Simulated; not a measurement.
Write the native input for the program that does the following.

```yaml
Task: single point
Functional: PBE
Potentials_or_basis: built-in PAW
Cutoff: "420 eV (not typed: the program's choice for these potentials)"
k_mesh: 8 × 8 × 6
Occupations: fermi-dirac, width 0.05 eV
Spin: collinear spin, ferromagnetic start
Starting_moments: "[0.0, 0.5] μB"
Fixed_moment: 0.5 μB
```

NiPt:

```
CELL_PARAMETERS angstrom
2.70994 0.00000 0.00000
0.00000 2.70994 0.00000
0.00000 0.00000 3.57832
ATOMIC_POSITIONS crystal
Pt 0.00000 0.00000 0.00000
Ni 0.50000 0.50000 0.50000
```

The cell comes from a database or a generator and needn't be the stable form of this composition.

These files were run (other wordings do the same):

input.yaml

```yaml
crystal:
  lattice:
    - [2.7099397941, 0.0, 0.0]
    - [0.0, 2.7099397941, 0.0]
    - [0.0, 0.0, 3.57832]
  atoms:
    - { symbol: Pt, position: [0.0, 0.0, 0.0] }
    - { symbol: Ni, position: [0.5, 0.5, 0.5], spin: 0.5 }
hamiltonian:
  xc: pbe
  pseudopotentials: { kind: paw }
magnetization:
  spin_polarized: true
  initial_magnetization: 0.5
  spin_locking: { lock_magnetization: hard }
kpoints:
  mp_grid: { grid: [8, 8, 6] }
scf:
  occupations: { method: fermi_dirac, width: 0.05 }
  lower_state_search: "off"
output:
  forces: true
  stress: true
  eigenvalues: true
```

Potentials or basis: built-in PAW.

The run is started by

```console
$ dft run input.yaml --threads 2 --pin off --max-ram 5632MiB --backend cpu --events-out ev --progress --plain --runs-dir out
```

It gave:

| Item | Value |
| --- | --- |
| Pressure | 3.4 GPa |
| Net moment | 0.50 μB per cell |
| Absolute moment | 0.55 μB per cell |
| Site moments | Pt +0.15; Ni +0.37 μB |

Caveat: the total moment is fixed, so each spin has its own Fermi level; the thresholds are loose for stress.

Run time: 3.5 s on 2 threads of Intel(R) Xeon(R) Platinum 8259CL CPU @ 2.50GHz (Skylake/Cascade Lake), with other jobs on the host, peak memory 0.39 GiB.
